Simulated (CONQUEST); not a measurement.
NbTe2 under changes of volume

One of the cells (28.563 Å³/atom); the others are scaled copies at fixed shape and fractional positions:

```
Te Nb
1.0
     3.72046    0.00000    0.00000
     0.00000    6.44403    0.00000
     0.00000    0.00000    7.14827
Te Nb
4 2
Direct
  0.00000 0.66667 0.74563
  0.50000 0.16667 0.74563
  0.00000 0.33333 0.25437
  0.50000 0.83333 0.25437
  0.00000 0.00000 0.00000
  0.50000 0.50000 0.00000
```

Measurements of this composition are mostly on another form, of space group No. 12.

```yaml
Program: CONQUEST 1.3
Functional: PBEsol
Potentials_or_basis: PseudoDojo NC PBEsol, DZP, grid of 36 × 64 × 72 points
k_mesh: 7 × 4 × 4
Occupations: fermi-dirac, width 0.05 eV
Spin: no spin polarisation
```

| volume (Å³/atom) | energy over the lowest point (meV/atom) | pressure (GPa) | largest force (eV/Å) |
| --- | --- | --- | --- |
| 26.849 | ? | ? | ? |
| 27.421 | 0.00 | 0.9 | 0.554 |
| 27.992 | 0.24 | -0.9 | 0.287 |
| 28.563 | 6.47 | -2.5 | 0.034 |
| 29.134 | 18.09 | -4.0 | 0.197 |
| 29.706 | 34.42 | -5.1 | 0.404 |

Task: What does the run at 26.849 Å³/atom give?

Result: Energy over the lowest point 6.43 meV/atom; pressure 2.9 GPa; largest force 0.840 eV/Å.

Worked out: A Birch-Murnaghan fit of order 3 (a polynomial in V^(-2/3)) to the other rows has its minimum at 27.68 Å³/atom with B0 = V·E''(V) = 88 GPa and B' = 4.9 at fixed shape and positions, which overstates the stiffness. It gives 6.61 meV/atom at 26.849 Å³/atom, against the run's 6.43, and -dE/dV = 2.9 GPa, against 2.9.

Energies are extrapolated to zero smearing.

Caveats: this functional lacks dispersion, which binds the layers, so the pressure and a relaxed spacing across them are unreliable; the basis of atomic orbitals isn't converged, which shifts pressures, moduli and gaps.

Run times: 6 timed runs behind this (PBEsol equation of state) took 2.2 to 2.6 min of wall time each (median 2.5 min), on one thread of Intel Xeon Platinum 8259CL (Skylake/Cascade Lake). Launch command: `OMP_NUM_THREADS=1 Conquest`. The hosts were shared with other jobs.
